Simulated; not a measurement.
A crystal relaxed with r2SCAN has space group P4/nmm:1 (No. 129) and a = 4.235 Å, c = 9.557 Å.

| atom | site | x | y | z |
| --- | --- | --- | --- | --- |
| Ba | 2c | 0.0000 | 0.5000 | 0.8365 |
| Zn | 2b | 0.5000 | 0.5000 | 0.5000 |
| Xx | 2c | 0.0000 | 0.5000 | 0.3455 |
| F | 2a | 0.5000 | 0.5000 | 0.0000 |

With r2SCAN the gap is 0.59 eV and direct, at Γ. HSE06 gives a direct gap of 1.02 eV at Γ. Meshes: r2SCAN 6×6×4, HSE06 4×4×2.

Q: Which element is Xx?
A. As
B. N
C. Bi
D. Sb

A: A. Xx is As: BaZnAsF (P4/nmm) from a database of computed structures. Around Ba lie 4 F at 2.63 Å and 4 As at 3.46 Å; around Zn lie 4 As at 2.58 Å; around As lie 4 Zn at 2.58 Å and 4 Ba at 3.46 Å; around F lie 4 Ba at 2.63 Å.

Spin-unpolarised throughout; all numbers are computed.

Spin-orbit coupling is left out.

The meshes of the hybrids are coarse, so their gaps aren't converged to the digits shown.

Timing: 6 timed runs behind this (inputs of 8 atoms) needed 13 s to 2.1 min of wall time each (median 49 s), on 4 threads of Arm Neoverse V1. The hosts were shared, and the program was a development build.
